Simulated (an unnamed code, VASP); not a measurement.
**B27P27H (start site: H_i (bond centre, by P)): VASP beside the unnamed code**

One calculation is typed for both programs; each brings its own data sets. How far apart do they land? The cell is taken from a series of runs on this material, whose earlier steps may have relaxed, scaled, displaced or heated it; both programs get it as it stands.

Program: the unnamed code. Level of theory: plane waves, with VASP 6.6.1 beside it; r2SCAN. Results are calculated unless marked as measured.

## 1. Set-up

The cell holds 55 atoms: 27 B, 27 P and 1 H. Cell: a = 9.623 Å, b = 9.623 Å, c = 9.623 Å, α = 60.0°, β = 60.0°, γ = 60.0°. It derives from BP (BP (F-43m)). Nearest the centre at fractional (0.292, 0.625, 0.625): H55 at 0.09 Å, B18 at 1.33 Å, P32 at 1.46 Å, P41 at 2.51 Å, P33 at 2.52 Å, P35 at 2.52 Å, B15 at 2.53 Å, B17 at 2.54 Å.

Coordinates:

```
B P H
1.0
     0.00000    6.80480    6.80480
     6.80480    0.00000    6.80480
     6.80480    6.80480    0.00000
B P H
27 27 1
Direct
  0.99949 0.00084 0.99997
  0.99913 0.00080 0.33319
  0.00039 0.99982 0.66684
  0.99935 0.33409 0.99968
  0.99914 0.33411 0.33298
  0.99853 0.33368 0.66661
  0.00027 0.66794 0.99881
  0.99872 0.66773 0.33235
  0.99208 0.66763 0.66652
  0.33257 0.00155 0.00022
  0.33300 0.99990 0.33413
  0.33299 0.00257 0.66657
  0.33299 0.33530 0.99876
  0.33276 0.33346 0.33259
  0.33265 0.32704 0.66657
  0.33273 0.66793 0.00140
  0.33271 0.66759 0.32591
  0.34717 0.68215 0.68100
  0.66604 0.00101 0.99988
  0.66591 0.00106 0.33334
  0.66662 0.00131 0.66641
  0.66611 0.33446 0.99973
  0.66584 0.33428 0.33300
  0.66498 0.33523 0.66684
  0.66634 0.66753 0.00046
  0.66489 0.66792 0.33423
  0.66758 0.66769 0.66682
  0.24917 0.25038 0.24895
  0.24929 0.24762 0.58274
  0.24883 0.25170 0.91586
  0.24887 0.58422 0.24650
  0.22918 0.56408 0.56304
  0.25039 0.58532 0.92049
  0.24875 0.91697 0.25053
  0.25040 0.92161 0.58429
  0.24911 0.91775 0.91697
  0.58233 0.25054 0.24978
  0.58204 0.25164 0.58259
  0.58245 0.25095 0.91649
  0.58199 0.58380 0.25059
  0.58668 0.58538 0.58420
  0.58314 0.58406 0.91664
  0.58262 0.91740 0.24988
  0.58279 0.91808 0.58296
  0.58265 0.91756 0.91650
  0.91576 0.25066 0.24962
  0.91542 0.25007 0.58301
  0.91558 0.25089 0.91619
  0.91512 0.58409 0.24930
  0.91268 0.58383 0.58312
  0.91669 0.58370 0.91586
  0.91595 0.91727 0.24943
  0.91675 0.91697 0.58268
  0.91603 0.91758 0.91628
  0.29496 0.63011 0.62849
```

## 2. The unnamed code: single point, r2SCAN

The unnamed code runs on its default PAW (the set named soft_2) files.

A single point takes one fixed geometry, so differences don't come from the geometry; what else differs is listed under the comparison.

File input.yaml:

```yaml
crystal:
  checkpoint: "../qm1_M2.relax.run"
  host: checkpoint
basis:
  ecutwfc: 500
  xc_grid: 2
hamiltonian:
  xc: r2scan
kpoints:
  mp_grid: { grid: [2, 2, 2], shift: [0.5, 0.5, 0.5] }
scf:
  occupations: { method: fixed }
  max_iter: 60
output:
  forces: true
  eigenvalues: true
  charged_corrections: { defect_position: [0.291667, 0.625, 0.625] }
checkpoint:
  read: "../qm1_M2.relax.run"
  write: "../qm1_M2.point_neutral.run"
  compress: false
  write_wavefunctions: false
  write_every: 100000
magnetization:
  spin_polarized: true
  initial_magnetization: 1
  spin_locking: { lock_magnetization: hard }
```

Run with:

```console
dft run input.yaml --threads 4 --pin off --max-ram 7536MiB --backend cpu --events-out ev --progress --plain --runs-dir out
```

Numbers of over 12 decimals in the logs are rounded to 6 here.

What it wrote:

```text
Warning: This run holds its total moment fixed (magnetization.spin_locking.lock_magnetization: hard) and mixes its density by anderson or broyden (scf.mixing.algorithm, typed or taken by auto). Slabs with a fixed moment have converged under broyden above another state at the same moment, at the default mixing steps and at smaller ones, and under scf.lower_state_search: standard, light or off a state that such a mixer [...]
checkpoint.read: the saved state was converged at a total charge of -1 e, and this run's is 0 e: a saved density that it takes is scaled to its electron count
crystal.checkpoint: the structure is that of <dir>, a `relax` run, at its step 9: its result, under r2scan at a charge of -1 e; 55 atoms read, 0 with a starting moment; this deck's charge is 0 e; crystal.structure_sha256 for this input is
Engine: dft, aarch64-unknown-linux-gnu
Pseudopotentials: kind: paw
Pseudopotential: B, paw, valence charge 3, recommended cutoff 500 eV (meta_gga), B.paw
Pseudopotential: P, paw, valence charge 5, recommended cutoff 500 eV (meta_gga), P.paw
Pseudopotential: H, paw, valence charge 1, recommended cutoff 500 eV (meta_gga), H.paw
Functional definition: r2SCAN
  parameter k0 = 0.174
  parameter k1 = 0.065
  parameter a1 = 4.9479
  exchange = r2scan_x(k0 = k0, k1 = k1, a1 = a1)
  correlation = r2scan_c
Crystal: 55 atoms, lattice volume = 630.197 Å³
Basis set: ecut = 500 eV, 16049 PW (Γ), exchange–correlation on 144×144×144 points (8 copies of the dense FFT grid, shifted against one another)
Bands: 164, of which v1, the nominal top of the filled ones, is band 109 counted from 1 (108 counted from 0)
Symmetry: 1 space group operations
Space group: P1 (ITA 1), of the structure as read, at distance tolerance 8.6e-5 Å
Magnetic group: BNS 1.1 (UNI 1), of the structure as read, at distance tolerance 8.6e-5 Å
k-points: 4 of 8 (time reversal used)
Non-local potential: B, projectors of the file, l = 0: 2, l = 1: 2, l = 2: 1
Non-local potential: P, projectors of the file, l = 0: 2, l = 1: 2, l = 2: 2
Non-local potential: H, projectors of the file, l = 0: 2, l = 1: 1
PAW form: soft (Blöchl's): semilocal exchange-correlation on the pseudo side does not see the compensation charge
PAW frozen core: B, regenerated for the run's functional (the file was generated under x = pbe(κ = 0.804, μ = 0.219515), c = pbe(β = 0.066725))
PAW frozen core: P, regenerated for the run's functional (the file was generated under x = pbe(κ = 0.804, μ = 0.219515), c = pbe(β = 0.066725))
PAW one-centre angular grid: B, 302 points (default); XC on 160 Gauss nodes
PAW one-centre angular grid: P, 302 points (default); XC on 160 Gauss nodes
PAW one-centre angular grid: H, 302 points (default); XC on 160 Gauss nodes
Initial density: read from a saved state, or passed on in memory by an earlier SCF of this step, an earlier step, the calling program or the single point that the run made first
Starting moments: Σ|m| = 1 μB on 55 of 55 sites; this step starts from the density that it was given
Initial wavefunctions: those read from a saved state, or passed on in memory by an earlier step or the calling program
Functional: x = r2scan, c = r2scan; τ floored in thin density (d = 2e-4 eV/Å³)
iter 1 solved again at ethr=1.41e-5 eV; its pass at ethr=3.10e-3 eV (dr2=3.06e-2 eV) is discarded
SCF iter   1: F=—  HF=-24763.709692 eV  |F-HF|=—  |Δ(HF+E_count)|=         —  Δρ=1.44e-3 (↑1.44e-3 ↓1.12e-3)  dr2=2.99e-2  dr2_τ=3.14e-4  dr2_m=5.06e-3  M=1.000 μB ∫|m|=1.240 μB  β_m=0.60  ethr=1.41e-5  ⟨swp⟩=2.0  Hψ=3672  notcnv=0  defer=424
preconditioner: auto → Resta (q_TF=auto, 2.284 Å⁻¹)  ε∞=4.6  [insulator: Δε(μ)=0.876 eV  Ē_g=11.454 eV  n_scr=136 (ndim 8)  ℏωp=21.8 eV  f_vac=0.000  ε∞_Penn≈4.6]
spin=Collinear: Resta preconditioning applied to the charge; magnetization (m = ρ↑ − ρ↓) channel mixes plain (no charge-response kernel on spin).
SCF iter   2: F=—  HF=-24763.715626 eV  |F-HF|=—  |Δ(HF+E_count)|=   5.93e-3  Δρ=8.88e-4 (↑8.88e-4 ↓6.27e-4)  dr2=1.51e-2  dr2_τ=2.28e-5  dr2_m=1.02e-3  M=1.000 μB ∫|m|=1.207 μB  β_m=0.30  ethr=1.38e-5  ⟨swp⟩=3.4  Hψ=1750  notcnv=0  defer=428  κ⁻¹=1.0e0(r=1)
SCF iter   3: F=—  HF=-24763.716308 eV  |F-HF|=—  |Δ(HF+E_count)|=   6.82e-4  Δρ=4.61e-4 (↑4.61e-4 ↓3.66e-4)  dr2=2.21e-3  dr2_τ=7.03e-6  dr2_m=6.14e-4  M=1.000 μB ∫|m|=1.159 μB  β_m=0.39  ethr=6.97e-6  ⟨swp⟩=2.5  Hψ=1817  notcnv=0  defer=428  κ⁻¹=2.8e-2(r=2)
[...]
atom   8  P      0.03246733     0.11853418    -0.04233436
  atom   9  B     -0.02973464    -0.02379903    -0.03082944
  atom  10  P     -0.04056450    -0.04825856    -0.03729167
  atom  11  B     -0.05270328     0.01033077    -0.02735551
  atom  12  P      0.06362328     0.04520439    -0.07468715
  atom  13  B     -0.03154640    -0.06175324    -0.01731663
  atom  14  P      0.01305916     0.04130712     0.05030468
  atom  15  B      0.01015046    -0.02261092    -0.05358734
  atom  16  P      0.04374733    -0.08394197     0.06803320
  atom  17  B      0.00329297     0.01794777     0.00693554
  atom  18  P      0.02654343     0.00589963     0.08736911
  atom  19  B     -0.00818844    -0.01545498    -0.04719232
  atom  20  P      0.00133572    -0.00968689     0.06992080
  atom  21  B     -0.05939216    -0.01736422    -0.03255607
  atom  22  P      0.04141928     0.05232269     0.01014230
  atom  23  B     -0.01878812     0.04956494    -0.07776886
  atom  24  P      0.00773630     0.02600915     0.04428610
  atom  25  B     -0.05660445    -0.03311842    -0.00629864
  atom  26  P      0.02191965     0.00068152     0.02768111
  atom  27  B     -0.02701099    -0.05342243     0.01275018
  atom  28  P     -0.07463979     0.06810238     0.03765549
  atom  29  B      0.00029434     0.00869501     0.02221772
  atom  30  P      0.08786676     0.02209449     0.00404371
  atom  31  B     -0.07467624    -0.01765788     0.04601970
[...]
atom  48  P      0.05493888     0.01421287     0.03715050
  atom  49  B     -0.05145076    -0.00441188    -0.01437262
  atom  50  P      0.07305740    -0.00096403    -0.01228822
  atom  51  B     -0.00945307    -0.05951700    -0.02789842
  atom  52  P      0.02471327     0.02850266    -0.00649456
  atom  53  B      0.04660303    -0.07389212    -0.01780760
  atom  54  P      0.03254328     0.04216665     0.00372702
  atom  55  H      0.02540209     0.02609020     0.02388379
  max |Σ_I F_I| component: 4.29e-3 eV/Å
--- Band table (eV; the first three rows and the last of 8) ---
  k-point 0 ↑: bands = [... 105 lower, 8.1826, 8.9614, 8.9618, 9.8892, 11.0563, 11.0705, 11.0741, 11.4091, ... 51 higher]
  k-point 1 ↑: bands = [... 105 lower, 8.0017, 8.4765, 8.6315, 10.1070, 10.9987, 11.8098, 11.9780, 12.0158, ... 51 higher]
  k-point 2 ↑: bands = [... 105 lower, 8.0020, 8.4765, 8.6318, 10.1071, 10.9987, 11.8100, 11.9782, 12.0154, ... 51 higher]
  k-point 3 ↓: bands = [... 105 lower, 8.0223, 8.4986, 8.6463, 10.8041, 11.1809, 11.8362, 12.0121, 12.0305, ... 51 higher]
```

Elapsed: 1.7 min, on 4 threads of Arm Neoverse V1, shared host; peak memory 3.1 GiB.

## 3. VASP: single point, r2SCAN

The same cell, functional and mesh now go to VASP, with its own data sets.

Lines of VASP's logs that name or quote its potential files are left out.

File INCAR:

```
SYSTEM = B27P27H
PREC = Accurate
ENCUT = 460
EDIFF = 1E-06
NELM = 200
ISMEAR = 0
SIGMA = 0.01
LREAL = Auto
ALGO = Normal
METAGGA = R2SCAN
LASPH = .TRUE.
NBANDS = 152
ISPIN = 2
MAGMOM = 0 0 0 0 0 0 0 0 -0 0 0 0.02 0 0 -0 0.02 -0 0.04 0 0 0 0 0 0 0 0 0.02 0 0.01 0 0.01 0.08 0 0 0 0 0 0 0 0 0 0 0 0 0 0 0 0 0 0.01 0 0 0 0 0.01
LORBIT = 11
LWAVE = .FALSE.
LCHARG = .FALSE.
ISIF = 2
ISYM = 0
NUPDOWN = 1
GGA_COMPAT = .FALSE.
LMIXTAU = .TRUE.
KPAR = 4
```

File POSCAR:

```
B27P27H
1.0
    0.0000000000      6.8048027042      6.8048027042
    6.8048027042      0.0000000000      6.8048027042
    6.8048027042      6.8048027042      0.0000000000
B P H
27 27 1
Direct
    0.9994938466      0.0008380699      0.9999735153
    0.9991297900      0.0008030998      0.3331861274
    0.0003914991      0.9998187288      0.6668368279
    0.9993525805      0.3340855773      0.9996803238
    0.9991447483      0.3341131050      0.3329840782
    0.9985278986      0.3336809508      0.6666147366
    0.0002706168      0.6679368724      0.9988124894
    0.9987244110      0.6677310519      0.3323500177
    0.9920846947      0.6676319061      0.6665249833
    0.3325680485      0.0015498088      0.0002196650
    0.3329980941      0.9998971782      0.3341337530
    0.3329880153      0.0025687794      0.6665711326
    0.3329864646      0.3352971886      0.9987572438
    0.3327623518      0.3334578591      0.3325933335
    0.3326546444      0.3270406663      0.6665677684
    0.3327334339      0.6679328467      0.0014006719
    0.3327141243      0.6675859821      0.3259061641
    0.3471739097      0.6821547477      0.6809988517
    0.6660366167      0.0010127889      0.9998774706
    0.6659056711      0.0010555454      0.3333407475
    0.6666249087      0.0013054937      0.6664110755
    0.6661083271      0.3344586969      0.9997343388
    0.6658447124      0.3342793641      0.3329967077
    0.6649750645      0.3352256520      0.6668396353
    0.6663441667      0.6675310278      0.0004589114
    0.6648943642      0.6679163961      0.3342270117
    0.6675833362      0.6676901687      0.6668246389
    0.2491679590      0.2503820664      0.2489524178
    0.2492940473      0.2476246074      0.5827404687
    0.2488342019      0.2517011810      0.9158597382
    0.2488728776      0.5842239322      0.2465037610
    0.2291777929      0.5640771214      0.5630356511
    0.2503945015      0.5853231668      0.9204891224
    0.2487460841      0.9169700998      0.2505336775
    0.2504031934      0.9216082286      0.5842880363
    0.2491105102      0.9177518043      0.9169687573
    0.5823333402      0.2505425737      0.2497770766
    0.5820409766      0.2516354104      0.5825888715
    0.5824547828      0.2509545342      0.9164892684
    0.5819906061      0.5837999088      0.2505897417
    0.5866754204      0.5853827018      0.5841999027
    0.5831393031      0.5840555001      0.9166425247
    0.5826169514      0.9173962441      0.2498781903
    0.5827876604      0.9180838975      0.5829642956
    0.5826451755      0.9175642948      0.9165009113
    0.9157611296      0.2506601914      0.2496177893
    0.9154211045      0.2500724370      0.5830115638
    0.9155777465      0.2508885200      0.9161866528
    0.9151188745      0.5840891450      0.2492959532
    0.9126783678      0.5838311106      0.5831158238
    0.9166862296      0.5836950555      0.9158632987
    0.9159506708      0.9172736203      0.2494327207
    0.9167492719      0.9169716570      0.5826793225
    0.9160348637      0.9175778719      0.9162842305
    0.2949639428      0.6301077735      0.6284882191
```

File KPOINTS:

```
Points of the shifted mesh
8
Reciprocal
 0.2500000000  0.2500000000  0.2500000000 1
 0.2500000000  0.2500000000  0.7500000000 1
 0.2500000000  0.7500000000  0.2500000000 1
 0.2500000000  0.7500000000  0.7500000000 1
 0.7500000000  0.2500000000  0.2500000000 1
 0.7500000000  0.2500000000  0.7500000000 1
 0.7500000000  0.7500000000  0.2500000000 1
 0.7500000000  0.7500000000  0.7500000000 1
```

Potentials, in the order of the species: B, P and H (PBE family, release 64).

Run with:

```console
mpirun -np 8 vasp_std
```

What it wrote:

```text
[banner, memory and clock lines left out]
running    8 mpi-ranks, on    1 nodes
[...]
|                                                                             |
|           W    W    AA    RRRRR   N    N  II  N    N   GGGG   !!!           |
|           W    W   A  A   R    R  NN   N  II  NN   N  G    G  !!!           |
|           W    W  A    A  R    R  N N  N  II  N N  N  G       !!!           |
|           W WW W  AAAAAA  RRRRR   N  N N  II  N  N N  G  GGG   !            |
|           WW  WW  A    A  R   R   N   NN  II  N   NN  G    G                |
|           W    W  A    A  R    R  N    N  II  N    N   GGGG   !!!           |
|                                                                             |
|     For optimal performance we recommend to set                             |
|       NCORE = 2 up to number-of-cores-per-socket                            |
|     NCORE specifies how many cores store one orbital (NPAR=cpu/NCORE).      |
|     This setting can greatly improve the performance of VASP for DFT.       |
[...]
|                                                                             |
|     You enforced a specific xc type in the INCAR file but a different       |
|     [... a line on the potential file left out ...]
|     I HOPE YOU KNOW WHAT YOU ARE DOING!                                     |
|                                                                             |

 LDA part: xc-table for (None), standard interpolation
 POSCAR, INCAR and KPOINTS ok, starting setup
[...]
entering main loop
       N       E                     dE             d eps       ncg     rms          rms(c)
DAV:   1     0.506616775662E+03    0.50662E+03   -0.91479E+04  4864   0.119E+03
DAV:   2    -0.457130717231E+03   -0.96375E+03   -0.90896E+03  5912   0.217E+02
DAV:   3    -0.517856515349E+03   -0.60726E+02   -0.59803E+02  6008   0.512E+01
DAV:   4    -0.519173739546E+03   -0.13172E+01   -0.13072E+01  6136   0.787E+00
[...]
DAV:  16    -0.468080285929E+03   -0.10856E-03   -0.52424E-05  5392   0.202E-02    0.122E-02
DAV:  17    -0.468080284327E+03    0.16015E-05   -0.64457E-06  5896   0.632E-03    0.778E-03
DAV:  18    -0.468080285220E+03   -0.89227E-06   -0.53991E-07  3160   0.211E-03
   1 F= -.46808029E+03 E0= -.46808029E+03  d E =-.318992E-29  mag=     1.0000
```

Hardware: 8 MPI ranks of Intel Xeon Platinum 8488C (Sapphire Rapids), shared host.

Parts of OUTCAR (step 3):

```text
  FREE ENERGIE OF THE ION-ELECTRON SYSTEM (eV)
  ---------------------------------------------------
  free  energy   TOTEN  =      -468.0802852197 eV

  energy  without entropy=     -468.0802852197  energy(sigma->0) =     -468.08028522

 magnetization (x)
# of ion       s       p       d       tot
------------------------------------------
    1        0.000   0.000   0.000   0.001
    2        0.002  -0.000   0.000   0.002
    3        0.001   0.001   0.000   0.002
    4        0.002  -0.000   0.000   0.002
    5        0.001   0.001   0.000   0.001
    6        0.001   0.001   0.000   0.003
    7        0.001   0.001   0.000   0.002
    8        0.001   0.001   0.000   0.003
    9        0.001  -0.007   0.000  -0.007
   10        0.001   0.000   0.000   0.001
   11        0.001   0.001   0.000   0.002
   12        0.005   0.013   0.000   0.019
   13        0.001   0.001   0.000   0.001
[...]
--------------------------------------------------
tot          0.098   0.404   0.000   0.502

[... 1 further part left out ...]
```

The run ends at a pressure of 1.45 GPa, with forces up to 0.15 eV/Å.

## 4. Side by side

Known differences besides the potentials themselves: VASP starts from the moments at which the unnamed code ended; VASP keeps PBE cores, the unnamed code makes them for the functional; fixed occupations in the unnamed code, narrow Gaussian smearing in VASP; the cutoff is 500 eV in the unnamed code and 460 eV in VASP (PREC = Accurate, projectors in real space); site moments are counted in spheres of each program's own size. Total energies have different zeros and are not compared.

The two programs side by side:

| quantity | unnamed code | VASP | difference |
| --- | --- | --- | --- |
| total moment, fixed by the input (μB) | 1.00 | 1.00 | 0.00 |
| moment on P32 (μB) | 0.08 | 0.23 | -0.15 |
| moment on B18 (μB) | 0.04 | 0.14 | -0.10 |

Forces on 8 of the 55 atoms, those with the largest forces and the largest differences (eV/Å; atoms numbered as in POSCAR):

| atom | unnamed code x, y, z | VASP x, y, z |
| --- | --- | --- |
| B18 | -0.117, -0.110, -0.116 | -0.086, -0.080, -0.086 |
| P29 | 0.119, -0.048, 0.033 | 0.121, -0.033, 0.030 |
| P31 | 0.032, 0.119, -0.042 | 0.033, 0.115, -0.029 |
| P33 | 0.064, 0.045, -0.075 | 0.063, 0.042, -0.062 |
| P35 | 0.044, -0.084, 0.068 | 0.042, -0.069, 0.068 |
| P41 | -0.075, 0.068, 0.038 | -0.063, 0.065, 0.035 |
| P50 | -0.042, 0.034, 0.118 | -0.033, 0.035, 0.118 |
| H55 | 0.025, 0.026, 0.024 | 0.002, 0.002, 0.000 |

The forces differ by 6.2 meV/Å r.m.s., which is 14.9 % of the r.m.s. force of 0.042 eV/Å (both taken over all components). The total moments and the pattern agree; the site moments differ because the programs count them in spheres of different size.

## 5. Results

```yaml
r_m_s_force_difference_single_point_r2scan: 6.2 meV/Å
```

What this shows: The r.m.s. force difference is 6.2 meV/Å (single point, r2SCAN), within the 12 meV/Å picked in this series as the mark of a large difference. Such differences can come from data sets, numerical settings and the points named under the comparisons, not from the functional's error against experiment.

[Lines on the potential files, build, host, timing and source positions are cut from VASP's logs without a mark.]

[Logs are printed without paths, hosts, clocks, repeated set-up lines and the standing remarks that a program may print on its own settings, such as how far it seeks lower states.]

[Hosts, paths, dates, database ids (printed as entryN), source tags and the programs' standing remarks are cut or masked in the printed files.]

[VASP runs that did not converge can be left out without a line of their own.]
